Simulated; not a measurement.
A run of the program is set up as follows.

input

```
crystal:
  lattice:
    - [0.0, 2.790765, 2.790765]
    - [2.790765, 0.0, 2.790765]
    - [2.790765, 2.790765, 0.0]
  atoms:
    - { symbol: Hg, position: [0.0, 0.0, 0.0] }
    - { symbol: S, position: [0.5, 0.5, 0.5] }
hamiltonian:
  xc: hse06
  pseudopotentials: { kind: paw }
kpoints:
  mp_grid: { grid: [6, 6, 6] }
  band_path:
    path:
      - [[0.0, 0.0, 0.0], [0.5, 0.0, 0.5], [0.5, 0.25, 0.75], [0.375, 0.375, 0.75], [0.0, 0.0, 0.0], [0.5, 0.5, 0.5], [0.625, 0.25, 0.625], [0.5, 0.25, 0.75], [0.5, 0.5, 0.5], [0.375, 0.375, 0.75]]
      - [[0.625, 0.25, 0.625], [0.5, 0.0, 0.5]]
    npoints: 4
scf:
  occupations: { method: fermi_dirac, width: 0.05 }
  n_extra_bands: 6
output:
  forces: true
  stress: true
  eigenvalues: true
  fatbands: false
  write_density: true
  write_potential: true
  elf: true
  volumetric_format: npy
```

Task: What does it give for the band gap on the k mesh?

Result: None (metal or under the smearing width).

Task: Estimate the pressure.

Result: -2.6 GPa.

Levels at the corners of the path, in eV from the Fermi level:
```
point  band 9  band 10  band 11  band 12  band 13  band 14  band 15  band 16  band 17  band 18
    Γ   -7.43    -7.43    -1.42    -1.42    -1.42    -0.31    10.46    10.46    10.46    11.50
    X   -7.01    -6.34    -4.84    -2.76    -2.76    -1.16     7.35    10.10    11.74    11.74
    W   -7.01    -6.55    -3.86    -3.67    -3.67     2.80     7.18     8.24     8.24    13.61
    K   -7.06    -6.73    -4.45    -4.11    -1.74     1.39     7.20     8.99     9.46    11.44
    Γ   -7.43    -7.43    -1.42    -1.42    -1.42    -0.31    10.46    10.46    10.46    11.50
    L   -7.11    -7.11    -5.59    -0.03    -0.03     3.79     5.88     6.38     6.38    13.12
    U   -7.06    -6.73    -4.45    -4.11    -1.74     1.39     7.20     8.99     9.46    11.44
    W   -7.01    -6.55    -3.86    -3.67    -3.67     2.80     7.18     8.24     8.24    13.61
    L   -7.11    -7.11    -5.59    -0.03    -0.03     3.79     5.88     6.38     6.38    13.12
    K   -7.06    -6.73    -4.45    -4.11    -1.74     1.39     7.20     8.99     9.46    11.44
    U   -7.06    -6.73    -4.45    -4.11    -1.74     1.39     7.20     8.99     9.46    11.44
    X   -7.01    -6.34    -4.84    -2.76    -2.76    -1.16     7.35    10.10    11.74    11.74
```

Caveat: spin-orbit coupling is left out, which moves the levels of the heavy elements; the PAW data sets come from PBE, with cores solved anew for the run's functional, which leaves a small shift of forces and pressure; the thresholds are loose for stress.

Run time: the HSE06 band structure behind this (2 atoms in its input) took 44 s on one NVIDIA H100 GPU, with 2 threads of AMD EPYC 7R13 (Zen 3). The host was shared with other jobs. The program was a development build.
